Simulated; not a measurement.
CaHI:

```
I Ca H
1.0
     4.07100    0.00000    0.00000
     0.00000    4.07100    0.00000
     0.00000    0.00000    8.94100
I Ca H
2 2 2
Direct
  0.50000 0.00000 0.32500
  0.00000 0.50000 0.67500
  0.50000 0.00000 0.84000
  0.00000 0.50000 0.16000
  0.50000 0.50000 0.00000
  0.00000 0.00000 0.00000
```

Base run:

```yaml
Program: an electronic-structure code
Functional: PBEsol
Potentials_or_basis: built-in PAW
Cutoff: "420 eV (not typed: the program's choice for these potentials)"
k_mesh: 7 × 7 × 3
Occupations: fermi-dirac, width 0.05 eV
Spin: no spin polarisation
```

Its results: band gap on the k mesh 3.25 eV, indirect (least direct gap 3.28 eV); pressure -2.8 GPa; largest force 0.854 eV/Å.

Q: The run is repeated on the same cell with these changes: functional from PBEsol to LDA. What comes out?

A: Band gap on the k mesh 3.18 eV, indirect (least direct gap 3.21 eV); pressure -4.2 GPa; largest force 0.825 eV/Å.

LDA binds more tightly than PBEsol, so the same cell stands under less pressure.

Caveats: spin-orbit coupling is left out, which moves the levels of the heavy elements; the PAW data sets come from PBE, with cores solved anew for the run's functional, which leaves a small shift of forces and pressure; the k mesh misses the band edges, so the gap on the mesh is wider than the one along the path (some runs).

Wall time of the runs with 6 atoms in the input: PBEsol band structure, 11 s on 2 threads of Intel Xeon Platinum 8375C (Ice Lake); LDA band structure, 46 s on 2 threads of Intel Xeon at 2.5 GHz (Skylake/Cascade Lake). Each time covers all that its run computed. The hosts were shared with other jobs. The program was a development build.
